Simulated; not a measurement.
TeRh under pressure

The calculation used an electronic-structure code, DFT r2SCAN, scalar-relativistic, plane waves, PAW. Settings: 500 eV cutoff, 12×12×8 k-mesh, Gaussian smearing of 0.10 eV, no spin polarisation.

Reference structure (relaxed):

```
Te Rh
1.0
     4.02032    0.00000    0.00000
    -2.01016    3.48170    0.00000
     0.00000    0.00000    5.70919
Te Rh
2 2
Direct
  0.33333 0.66667 0.25000
  0.66667 0.33333 0.75000
  0.00000 0.00000 0.00000
  0.00000 0.00000 0.50000
```

Cell and atoms are relaxed at each pressure within the symmetry of the start, at zero temperature, so transitions that lower the symmetry aren't seen. The k-mesh given is that at zero pressure and may differ at others. a, b and c are the lengths of the cell vectors above.

```
P (GPa) V (Å³/atom) V/V0  a (Å) b (Å) c (Å)
     -2        20.29  1.016  4.042  4.042  5.738
      0        19.98  1.000  4.020  4.020  5.709
      2        19.69  0.986  4.001  4.001  5.683
      5        19.31  0.966  3.974  3.974  5.647
     10        18.75  0.938  3.934  3.934  5.595
     20        17.86  0.894  3.869  3.869  5.510
     40        16.59  0.831  3.774  3.774  5.381
```

Problem. What bulk modulus and pressure derivative fit these points?

Solution. A third-order Birch–Murnaghan fit gives B0 = 134 GPa and B0' = 5.1.

Problem. Which cell vector or vectors give way most up to 40 GPa?

Solution. a and b: the changes are a -6.1 %, b -6.1 %, c -5.7 %.

Time and hardware: 7 of the runs behind this (inputs of 4 atoms) took 2.2 to 3.9 min of wall time each (median 2.9 min), on one thread of Arm Neoverse V1. Among them: r2SCAN cell relaxation, 3.9 min. Launch command: `dft run input.yaml --threads 1 --pin off --max-ram 2560MiB --backend cpu --events-out ev --progress --plain --runs-dir out`. The hosts were shared, and the program was a development build.
